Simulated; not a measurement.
## TiPd: equation of state with r2SCAN

TiPd:

```xyz
2
Lattice="2.8147 0.0000 0.0000 0.0000 2.8147 0.0000 0.0000 0.0000 3.8658" Properties=species:S:1:pos:R:3 pbc="T T T"
Pd    1.4074    1.4074    1.9329
Ti    0.0000    0.0000    0.0000
```

The cell comes from a database or a generator and needn't be the stable form of this composition.

| Item | Value |
| --- | --- |
| Program | unnamed code |
| Task | equation of state |
| Functional | r2SCAN |
| Potentials or basis | built-in PAW |
| Cutoff | 500 eV |
| Density cutoff | 2000 eV |
| k mesh | 9 × 9 × 7 |
| Occupations | fermi-dirac, width 0.05 eV |
| Spin | no spin polarisation |

```json
{
  "Equilibrium volume": "15.30 Å³/atom",
  "Bulk modulus at fixed shape and positions": "169 GPa",
  "Pressure derivative of the bulk modulus": "4.5"
}
```

Energy against volume, from the lowest point:
```tsv
volume (Å³/atom)	energy (meV/atom)
14.395	31.41
14.701	13.17
15.007	2.99
15.313	0.00
15.620	3.49
15.926	12.75
16.232	27.15
```

All runs of the series together: 10 s on 2 threads of Intel(R) Xeon(R) 6975P-C (Granite Rapids), on a shared host.

Caveat: the cell was scaled at fixed shape and fractional positions, which overstates the stiffness of a crystal with free parameters, most of all of layers and chains; the PAW data sets were made with another functional, which shifts forces and pressure a little.
